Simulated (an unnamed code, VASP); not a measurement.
**AlCu: VASP beside the unnamed code**

Contents of INCAR:

```
PREC     = Accurate       # precision mode
ENCUT    = 520            # plane-wave cutoff, eV
EDIFF    = 1E-7           # SCF threshold, eV
ISMEAR   = 0              # smearing method
SIGMA    = 0.1            # smearing width, eV
LREAL    = F              # projectors in reciprocal space
LASPH    = T              # aspherical terms in the spheres
NELM     = 80             # most SCF steps
ALGO     = Normal         # electronic algorithm
ISIF     = 2              # what is computed and relaxed
LWAVE    = F              # write WAVECAR
LCHARG   = F              # write CHGCAR
GGA      = PS             # functional
NBANDS   = 14             # bands
```

The input KPOINTS:

```
regular mesh
0
Gamma
  14 14 14
```

File POSCAR:

```
AlCu
1.0
    3.1283502678      0.0000000000      0.0000000000
    0.0000000000      3.1283502678      0.0000000000
    0.0000000000      0.0000000000      3.1283502678
Al Cu
1 1
Direct
    0.0000000000      0.0000000000      0.0000000000
    0.5000000000      0.5000000000      0.5000000000
```

Input for the unnamed code:

```yaml
crystal:
  lattice:
    - [3.1283502678, 0.0, 0.0]
    - [0.0, 3.1283502678, 0.0]
    - [0.0, 0.0, 3.1283502678]
  atoms:
    - { symbol: Al, position: [0.0, 0.0, 0.0] }
    - { symbol: Cu, position: [0.5, 0.5, 0.5] }
basis:
  ecutwfc: 420
kpoints:
  mp_grid: { grid: [14, 14, 14] }
hamiltonian:
  xc: pbesol
scf:
  occupations: { method: gaussian, width: 0.1 }
output:
  forces: true
  stress: true
  eigenvalues: true
```

Alike in both runs: task single point; functional PBEsol; k mesh 14 × 14 × 14; occupations gaussian, width 0.1 eV; no spin polarisation.

```csv
,VASP,unnamed code
version,VASP 6.6.1,unnamed code
potentials or method,"VASP PAW PBE potentials, release 64 (Al, Cu)","scalar-relativistic, plane waves, PAW"
plane-wave cutoff (eV),520,420
valence electrons in the cell,14,22
```

|  | VASP | unnamed code | unnamed code less VASP |
| --- | --- | --- | --- |
| gap on the k mesh at the Fermi level (eV) | none | none | - |
| pressure (GPa) | -13.6 | -14.5 | -0.96 |

A gap of «none» marks a metal or a gap that the smearing closes. The two sets of potentials don't hold the same shells in valence.

Caveats: the PAW data sets were made with another functional, which shifts forces and pressure a little (VASP).
